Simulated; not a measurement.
# CsI (Pm-3m): how far a G0W0 gap depends on its settings, part 2 of 2

Plane waves. The steps go on from the part before.

### 5 From PBE, 60 empty bands, 80 eV

The input, input.yaml:

```yaml
crystal:
  lattice:
    - [4.6080831759, 0.0, 0.0]
    - [0.0, 4.6080831759, 0.0]
    - [0.0, 0.0, 4.6080831759]
  atoms:
    - { symbol: Cs, position: [0.0, 0.0, 0.0] }
    - { symbol: I, position: [0.5, 0.5, 0.5] }
kpoints:
  mp_grid: { grid: [2, 2, 2] }
hamiltonian:
  xc: pbe
scf:
  occupations: { method: fixed }
gw:
  n_empty_bands: 60
  ecut_chi: 80
  qp_bands: [v1, c1]
  qp_kpoints: band_edges
  screening: { model: contour_deformation }
```

On the command line:

```console
> dft run input.yaml --threads 4 --pin off --max-ram 3686MiB --backend cpu --events-out ev --progress --plain --runs-dir out
```

The program printed:

```text
Warning: RAYON_NUM_THREADS=4 ignored (pool sized by the plan → 4); use --threads N
Engine: dft, aarch64-unknown-linux-gnu
Pseudopotentials: kind: paw
Pseudopotential: Cs, paw, valence charge 9, recommended cutoff 420 eV (normal), Cs.paw
Pseudopotential: I, paw, valence charge 17, recommended cutoff 420 eV (normal), I.paw
Functional definition: PBE
  parameter kappa = 0.804
  parameter beta = 0.06672455060314922
  exchange = pbe_x(kappa = kappa, mu = beta*pi^2/3)
  correlation = pbe_c(beta = beta)
Crystal: 2 atoms, lattice volume = 97.850 Å³
Basis set: ecut = 420 eV, 1935 PW (Γ)
Bands: 17, of which v1, the nominal top of the filled ones, is band 13 counted from 1 (12 counted from 0)
Symmetry: 48 space group operations
Space group: Pm-3m (ITA 221), of the structure as read, at distance tolerance 4.6e-5 Å
k-points: 4 of 8
Non-local potential: Cs, projectors of the file, l = 0: 3, l = 1: 2, l = 2: 2, l = 3: 2
Non-local potential: I, projectors of the file, l = 0: 2, l = 1: 2, l = 2: 2, l = 3: 2
PAW form: soft (Blöchl's): semilocal exchange-correlation on the pseudo side does not see the compensation charge
PAW one-centre angular grid: Cs, 194 points (default); XC on 64 Gauss nodes
PAW one-centre angular grid: I, 590 points (default); XC on 64 Gauss nodes
Initial density: superposition of atomic densities (neutral atoms: chi_scale 0, normalization atom), corrected by the library's trained network
Initial wavefunctions: pseudopotential atomic-orbital guess
Functional: x = pbe(κ = 0.804, μ = 0.2195149727645171), c = pbe(β = 0.06672455060314922)
SCF iter   1: F=—  HF=-13186.549713 eV  |F-HF|=—  |Δ(HF+E_count)|=         —  Δρ=1.89e-3  dr2=9.81e-3  ethr=1.77e-3  ⟨swp⟩=5.2  Hψ=310  notcnv=0  defer=6
preconditioner: auto → Resta (q_TF=auto, 2.188 Å⁻¹)  ε∞=2.7  [insulator: Δε(μ)=3.813 eV  Ē_g=10.747 eV  n_scr=18 (ndim 8)  ℏωp=14.0 eV  f_vac=0.030  ε∞_Penn≈2.7]
SCF iter   2: F=—  HF=-13186.547301 eV  |F-HF|=—  |Δ(HF+E_count)|=   2.41e-3  Δρ=7.98e-4  dr2=1.63e-3  ethr=3.77e-5  ⟨swp⟩=3.2  Hψ=152  notcnv=0  defer=7
SCF iter   3: F=—  HF=-13186.546939 eV  |F-HF|=—  |Δ(HF+E_count)|=   3.61e-4  Δρ=2.61e-4  dr2=1.02e-4  ethr=6.25e-6  ⟨swp⟩=2.5  Hψ=103  notcnv=0  defer=7
SCF iter   4: F=—  HF=-13186.546969 eV  |F-HF|=—  |Δ(HF+E_count)|=   2.95e-5  Δρ=9.93e-5  dr2=9.17e-6  ethr=3.91e-7  ⟨swp⟩=2.0  Hψ=97  notcnv=0  defer=6
iter 5 did not close the SCF: its close was put off for the readings that it lacked (scf_convergence_deferred on its scf_iter line)
SCF iter   5: F=-13186.546983 eV  HF=-13186.546983 eV  |F-HF|=2.98e-7  |Δ(HF+E_count)|=   1.38e-5  Δρ=8.53e-6  dr2=6.06e-8  ethr=3.53e-8  ⟨swp⟩=2.0  Hψ=94  notcnv=0  defer=6
SCF iter   6: F=-13186.546983 eV  HF=-13186.546983 eV  |F-HF|=3.03e-8  |Δ(HF+E_count)|=   2.96e-7  Δρ=3.04e-6  dr2=5.94e-9  ethr=2.33e-10  ⟨swp⟩=4.8  Hψ=373  notcnv=0
SCF 1 converged in 6 iterations: F = -13186.546983 eV  dr2 = 5.94e-9
NSCF: frozen V_eff on 4 k-points
G₀W₀ screening: q 1/4
G₀W₀ screening: q 2/4
G₀W₀ screening: q 3/4
G₀W₀ screening: q 4/4
G₀W₀ self-energy: k 1/4
G₀W₀ self-energy: k 2/4
G₀W₀ self-energy: k 3/4
G₀W₀ self-energy: k 4/4
SCF converged after 6 iterations
Free energy (F): -13186.546983 eV
Harris-Foulkes:  -13186.546983 eV  (|F-HF|=3.03e-8)
Internal energy: -13186.546983 eV  (E = F + TS)
E sigma→0 (E₀):  -13186.546983 eV
Fermi energy:    3.843283 eV
--- Per-component energies (eV) ---
  E_band       = -437.715423
  E_kinetic    = 332.235786
  E_local      = -2481.443937  (includes V_loc(G=0)·N_el)
  E_nonlocal   = -59.762454
  E_hartree    = 1233.286299
  E_xc         = -303.083188
  E_vxc        = -255.982487  (∫ρ·V_xc dr)
  E_paw        = -9884.127587  (= ΣΔE_a)
  E_vpaw       = -439.335152  (= ΣTr[D̂ρ^β])
  E_aug_tail   = -0.000013  (compensation charges beyond the density's cutoff)
  E_ewald      = -2023.651890
  E_smearing   = -0.000000  (= −TS)
  E_closure    = 0.000000  (closes the sum)
  Σ components = -13186.546983   (vs F -13186.546983, Δ=0.00e0)
--- Band table (eV) ---
  k-point 0: bands = ["-38.9319", "-38.9319", "-38.9319", "-38.9315", "-38.9315", "-16.7033", "-6.7401", "-3.4082", "-3.4082", "-3.4082", "3.7502", "3.7502", "3.7502", "7.5839", "7.9945", "7.9945", "11.4546"]
  k-point 1: bands = ["-38.9319", "-38.9319", "-38.9319", "-38.9315", "-38.9313", "-16.6817", "-6.7533", "-3.5323", "-3.3523", "-3.3523", "2.3357", "3.6152", "3.6152", "8.9566", "10.1816", "10.3927", "10.5607"]
  k-point 2: bands = ["-38.9319", "-38.9319", "-38.9319", "-38.9314", "-38.9312", "-16.6620", "-6.5794", "-3.7380", "-3.7380", "-3.3168", "2.9966", "2.9966", "3.8433", "8.0148", "8.6966", "9.8530", "9.8530"]
  k-point 3: bands = ["-38.9319", "-38.9319", "-38.9319", "-38.9312", "-38.9312", "-16.6435", "-6.4822", "-3.6406", "-3.6406", "-3.6406", "2.5940", "2.5940", "2.5940", "10.8731", "10.8731", "10.8731", "11.5135"]
--- G₀W₀: contour deformation, 5 samples at zero and on the imaginary axis and 1 off it, 8 q-points, 60 empty bands' worth ---
  eigenvalues of the whole cell's RPA ε∞ on this k-mesh (on a slab, of 1 + 4πα/V) = 3.8093, 3.8093, 3.8093; static W/v taken at q = 0 is 0.262517
  bands read: the sum over 73 bands ends inside a degenerate multiplet in 3 slots, whose members it reads at an even weight; the widest, k=0: bands 73 to 75 (counted from 1) at 1/3 each
  gw.qp_kpoints: band_edges: 4 of 4 stored k-points solved, in 1 pass; an edge of the gap read off the rows below is read off those points alone
    ik  band        ε_KS         Σx   Σc(E_QP)       V_xc       Z   E_QP_lin       E_QP  E_QP is
     0    13      3.7502   -17.4849     2.4417   -14.1261  0.7852     2.8188     2.8331  root
     0    14      7.5839    -4.6326    -3.3576    -8.6246  0.8216     8.2242     8.2183  root
     1    13      3.6152   -17.0746     2.4431   -13.6883  0.7842     2.6566     2.6720  root
     1    14      8.9566    -3.6975    -3.5134    -7.9665  0.8102     9.7225     9.7122  root
     2    13      3.8433   -17.5208     2.4568   -14.1546  0.7848     2.9198     2.9338  root
     2    14      8.0148    -3.8335    -3.2529    -7.7059  0.8192     8.6402     8.6344  root
     3    13      2.5940   -15.7407     2.4607   -12.1787  0.7798     1.4695     1.4927  root
     3    14     10.8731    -4.7147    -3.3864    -8.8413  0.8099    11.6230    11.6134  root
```

Wall time 2.4 s (4 threads of Arm Neoverse N1, shared host); peak memory 0.35 GiB.

On its 2×2×2 mesh the gap goes from 3.74 eV (PBE) to 5.28 eV, a shift of +1.54 eV, with 60 empty bands and a screening cutoff of 80 eV. The renormalisation factors Z of the two edge bands lie between 0.78 and 0.82.

### 6 All runs side by side

This closing draws on all 2 parts.

```
start  potentials  frequencies  empty bands  cutoff (eV)   mesh  Kohn-Sham gap (eV)  G0W0 gap (eV)
  PBE         PAW         full          120          150  2×2×2                3.74           5.38
  PBE         PAW         pole           90          110  2×2×2                3.74           5.37
  PBE         PAW         full           60           80  2×2×2                3.74           5.28
```

Gaps are those on each run's own mesh. Runs that failed or were set aside have no row.

What this shows: Over the runs in the table the G0W0 gap on the mesh spans 5.28 to 5.38 eV, and the shift from the starting levels +1.54 to +1.64 eV; where more than one setting differs between two runs, no single one explains their difference. G0W0 here is at a finite number of bands, screening cutoff and k mesh, not at the basis limit. Spin-orbit coupling is left out.
